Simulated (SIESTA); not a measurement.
GeSe under changes of volume

One of the cells (22.567 Å³/atom); the others are scaled copies at fixed shape and fractional positions:

```
Se Ge
1.0
    10.79000    0.00000    0.00000
     0.00000    3.82000    0.00000
     0.00000    0.00000    4.38000
Se Ge
4 4
Direct
  0.14800 0.25000 0.50300
  0.64800 0.25000 0.99700
  0.35200 0.75000 0.00300
  0.85200 0.75000 0.49700
  0.87900 0.25000 0.10600
  0.37900 0.25000 0.39400
  0.62100 0.75000 0.60600
  0.12100 0.75000 0.89400
```

```yaml
Program: SIESTA 5.4.2
Functional: AM05
Potentials_or_basis: PseudoDojo 0.4 standard (PBEsol files)
Basis: DZP (energy shift 0.003 Ry; two zetas on semicore shells)
Grid_cutoff: 800 Ry
Energy_shift: 0.003 Ry
k_mesh: 3 × 7 × 6
Occupations: fermi-dirac, width 0.05 eV
Spin: no spin polarisation
```

```tsv
volume (Å³/atom)	energy over the lowest point (meV/atom)	pressure (GPa)	gap on the mesh (eV)	largest force (eV/Å)
21.213	42.89	6.8	0.51	1.065
21.664	26.44	5.1	0.56	0.879
22.115	14.18	3.6	0.61	0.727
22.567	5.99	2.3	0.66	0.579
23.018	1.33	1.1	0.70	0.426
23.469	0.00	-0.1	0.74	0.298
23.921	?	?	?	?
```

Problem. What does the run at 23.921 Å³/atom give?

Solution. Energy over the lowest point 1.82 meV/atom; pressure -1.1 GPa; gap on the mesh 0.78 eV; largest force 0.189 eV/Å.

Worked out: A Birch-Murnaghan fit of order 3 (a polynomial in V^(-2/3)) to the other rows has its minimum at 23.43 Å³/atom with B0 = V·E''(V) = 56 GPa and B' = 3.5 at fixed shape and positions, which overstates the stiffness. It gives 1.70 meV/atom at 23.921 Å³/atom, against the run's 1.82, and -dE/dV = -1.1 GPa, against -1.1. A straight line through the other rows of the gap, of slope 2.29 eV per unit of ln V, extrapolates to 0.79 eV, against the run's 0.78.

Energies are extrapolated to zero smearing.

Caveats: the potentials were made for another functional, which shifts forces and pressure; an odd mesh through Γ misses points on the zone boundary, where band edges often lie; the basis of atomic orbitals isn't converged, which shifts pressures, moduli and gaps. Spin-orbit coupling on Ge, Se is left out.

Cost: 7 timed runs behind this (AM05 single point; inputs of 8 atoms) needed 2.2 to 2.7 min of wall time each (median 2.5 min), on one thread of AMD EPYC 9R45 (Zen 5). Launch command of the longest: `siesta GeSe.fdf > GeSe.out 2>&1`. The hosts were shared with other jobs, which can slow a run.
